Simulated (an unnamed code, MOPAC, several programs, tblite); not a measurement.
Many methods on one cell: SrLaGaO4 (I4mm)

SrLaGaO4 (I4mm) from a database of computed structures, relaxed with r2SCAN in the unnamed code, was computed with several methods. Space group I4mm (No. 107), tetragonal; conventional cell a = 3.849 Å, c = 12.573 Å, 13.30 Å³ an atom. Around Sr lie 9 O at 2.43–2.74 Å; around La lie 9 O at 2.39–2.74 Å; around Ga lie 6 O at 1.93–2.16 Å; around O lie 2 Ga at 1.93 Å and 2 La at 2.58 Å and 2 Sr at 2.67 Å; around O lie 1 Ga at 2.16 Å and 1 Sr at 2.43 Å and 4 La at 2.74 Å; around O lie 1 Ga at 2.03 Å and 1 La at 2.39 Å and 4 Sr at 2.74 Å. No spin polarisation and no zero-point or thermal motion.

```
Sr La Ga O
1.0
    -1.92444    1.92444    6.28634
     1.92444   -1.92444    6.28634
     1.92444    1.92444   -6.28634
Sr La Ga O
1 1 1 4
Direct
  0.64190 0.64190 0.00000
  0.35831 0.35831 0.00000
  0.00660 0.00660 0.00000
  0.99499 0.49499 0.50000
  0.49499 0.99499 0.50000
  0.83512 0.83512 0.00000
  0.16808 0.16808 0.00000
```

Gaps and times are for a single point on this cell; volume and bulk modulus come from each method's own relaxation or energy curve at fixed shape, which is too stiff where a cell has free coordinates or axes. Times are rough, from shared hosts (Arm Neoverse V2), and each method has its own mesh and cell size. A double dagger marks a value from a curve with shape and coordinates held. GFN1-xTB (tblite) and PM6 (MOPAC): levels, charges or heat of formation failed a check of plausibility, so no values are given. PM6 (MOPAC), PM7 (MOPAC), GFN1-xTB (tblite) treat a cluster of cells at its zone centre, which samples few k points: where these miss a band edge, the gap comes out too large for that reason alone. Gaps from k meshes are read at a limited set of points (mesh, symmetry points, PBE's band edges), so each method's own least gap may be somewhat smaller. xTB and the PM methods were fitted mostly to molecules, and can miss a solid's gap by electronvolts. d marks a direct gap, i an indirect one (no mark: not told apart), a dash a value that wasn't computed or didn't pass its checks.

```tsv
method	kind	gap (eV)	own volume (Å³/atom)	bulk modulus (GPa)	atoms computed	processor time
light PBE (260 eV, its own mesh)	light plane-wave	3.33 i	–	–	7	3.5 s
GFN1-xTB (tblite)	tight binding	–	–	–	126	–
PM6 (MOPAC)	semi-empirical	–	–	–	126	–
PM7 (MOPAC)	semi-empirical	6.31	–	–	126	–
PBE	semilocal	3.30 i	13.65	141‡	7	38 s
r2SCAN	semilocal	3.75 i	13.30	159‡	7	87 s
```

Against r2SCAN (3.75 eV) the nearest gap at the points sampled is that of light PBE (260 eV, its own mesh) (-0.42 eV) and the farthest that of PM7 (MOPAC) (+2.57 eV). r2SCAN is only a yardstick of convenience: semilocal gaps usually lie below measured ones, which GLLB-SC and hybrids aim to mend.

Runs without a result: GFN2-xTB (tblite) (single point), GLLB-SC (GPAW) (single point).

Spin-orbit coupling is left out.
